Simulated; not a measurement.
This script for a G0W0 quasiparticle calculation of KBr, space group Fm-3m with the program through its Python package holds a mistake.

`kbr_gw.py`
```python
# -*- coding: utf-8 -*-
'''One-shot GW for KBr.'''

import dft as az

XC = 'pbe'
CUTOFF_EV = 470
FILLING = 'fixed'

crystal = (
    az.Lattice.fcc(6.6)
    .space_group(225)
    .atom('K', [0.0, 0.0, 0.0])
    .atom('Br', [0.5, 0.0, 0.0])
    .primitive()
)

model = (
    crystal.calculation()
    .functional(XC)
    .basis(CUTOFF_EV)
    .kpoints(4, 4)
    .occupations(FILLING)
    .gw(empty_bands=100, screening_cutoff=150, quasiparticle_bands=('v3', 'c1'))
)
events = []
result = model.session().plan().execute(on_event=events.append, runs_dir='gw_run')
gw = next(e['data'] for e in events if e['event'] == 'gw_qp')
top = gw['frontier_bands']['highest_filled_band']
print(' k band    E_KS   Sigma_x  Sigma_c     Vxc      Z    E_QP (eV)')
for qp in gw['qp']:
    print(f'{qp["ik"]:2d} {qp["band"]:4d} {qp["eps_ks_ev"]:7.3f} {qp["sigma_x_ev"]:9.3f} {qp["sigma_c_at_ks_ev"]:8.3f} {qp["vxc_ev"]:8.3f} {qp["z"]:6.3f} {qp["e_qp_ev"]:8.3f}')
for key, label in (('eps_ks_ev', 'Kohn-Sham'), ('e_qp_ev', 'G0W0')):
    filled = max(qp[key] for qp in gw['qp'] if qp['band'] <= top)
    empty = min(qp[key] for qp in gw['qp'] if qp['band'] > top)
    print(f'{label} gap on the mesh: {empty - filled:.3f} eV')
print('static dielectric eigenvalues (RPA, this mesh):', [round(e, 3) for e in gw['screening'][0]['eps_tensor_eigenvalues']])
```

Running `python kbr_gw.py` prints:
```text
Traceback (most recent call last):
  File "kbr_gw.py", line 22, in <module>
    .kpoints(4, 4)
     ~~~~~~~^^^^^^
  ...
dft.errors.InputError: .kpoints: what is read by position is the divisions, one whole number for all three axes or three, or the one word "gamma", got (4, 4). The rest is named: spacing=, density=, length=, shift= (mesh steps: half a step is 0.5), center=, and points= for k-points listed one by one  [kpoints.mp_grid.grid]
```
(Library frames cut from the traceback.)

Why does it end like this?

The fault: the mesh has two divisions, not one or three. The correction:

`kbr_gw.py`:
```python
# -*- coding: utf-8 -*-
'''One-shot GW for KBr.'''

import dft as az

XC = 'pbe'
CUTOFF_EV = 470
K_DENSITY = 1.6
FILLING = 'fixed'

crystal = (
    az.Lattice.fcc(6.6)
    .space_group(225)
    .atom('K', [0.0, 0.0, 0.0])
    .atom('Br', [0.5, 0.0, 0.0])
    .primitive()
)

model = (
    crystal.calculation()
    .functional(XC)
    .basis(CUTOFF_EV)
    .kpoints(density=K_DENSITY)
    .occupations(FILLING)
    .gw(empty_bands=100, screening_cutoff=150, quasiparticle_bands=('v3', 'c1'))
)
events = []
result = model.session().plan().execute(on_event=events.append, runs_dir='gw_run')
gw = next(e['data'] for e in events if e['event'] == 'gw_qp')
top = gw['frontier_bands']['highest_filled_band']
print(' k band    E_KS   Sigma_x  Sigma_c     Vxc      Z    E_QP (eV)')
for qp in gw['qp']:
    print(f'{qp["ik"]:2d} {qp["band"]:4d} {qp["eps_ks_ev"]:7.3f} {qp["sigma_x_ev"]:9.3f} {qp["sigma_c_at_ks_ev"]:8.3f} {qp["vxc_ev"]:8.3f} {qp["z"]:6.3f} {qp["e_qp_ev"]:8.3f}')
for key, label in (('eps_ks_ev', 'Kohn-Sham'), ('e_qp_ev', 'G0W0')):
    filled = max(qp[key] for qp in gw['qp'] if qp['band'] <= top)
    empty = min(qp[key] for qp in gw['qp'] if qp['band'] > top)
    print(f'{label} gap on the mesh: {empty - filled:.3f} eV')
print('static dielectric eigenvalues (RPA, this mesh):', [round(e, 3) for e in gw['screening'][0]['eps_tensor_eigenvalues']])
```

After the fix:

```console
$ python kbr_gw.py
 k band    E_KS   Sigma_x  Sigma_c     Vxc      Z    E_QP (eV)
 0    6   1.075   -19.519    1.818  -15.566  0.813   -0.638
 0    7   1.075   -19.519    1.818  -15.566  0.813   -0.638
 0    8   1.075   -19.519    1.818  -15.566  0.813   -0.638
 0    9   5.508    -4.205   -2.839   -7.860  0.863    6.210
 1    6   0.137   -17.787    1.809  -13.628  0.814   -1.744
 1    7   0.820   -19.047    1.822  -15.044  0.813   -0.927
 1    8   0.820   -19.047    1.822  -15.044  0.813   -0.927
 1    9   7.272    -4.397   -2.881   -8.181  0.859    8.043
 2    6   0.256   -18.176    1.836  -14.005  0.813   -1.612
 2    7   0.847   -19.214    1.829  -15.187  0.813   -0.914
 2    8   0.847   -19.214    1.829  -15.187  0.813   -0.914
 2    9   7.243    -3.288   -2.831   -7.301  0.862    8.256
 3    6   0.281   -18.155    1.829  -14.001  0.813   -1.580
 3    7   0.465   -18.586    1.836  -14.453  0.814   -1.375
 3    8   0.730   -18.982    1.833  -14.939  0.813   -1.040
 3    9   8.043    -4.048   -2.902   -8.123  0.858    9.043
Kohn-Sham gap on the mesh: 4.433 eV
G0W0 gap on the mesh: 6.848 eV
static dielectric eigenvalues (RPA, this mesh): [2.411, 2.411, 2.411]
```

Caveats:
- Total energies depend on the potentials; only differences at equal settings carry meaning. A total without «per atom» is that of the cell as typed.
- The k-point mesh is coarse, and energy and stress weren't tested for convergence.
- The starting cell is as deposited in a crystallographic database; the results hold for this polymorph, which needn't be the stable one.
- Mesh, empty bands and screening cutoff are small, so the quasiparticle gap isn't converged, and it is read on the mesh points alone. Spin-orbit coupling is left out, which matters for heavy elements.
- Timing: 4.9 s on 1 thread of AMD EPYC 9R45 96-Core Processor (Zen 5), with other jobs on the host, peak memory 0.47 GiB.

(A comment or docstring line of the script was reworded after the run, the code is as it ran; lines on the test bed's own set-up are left out of the output.)
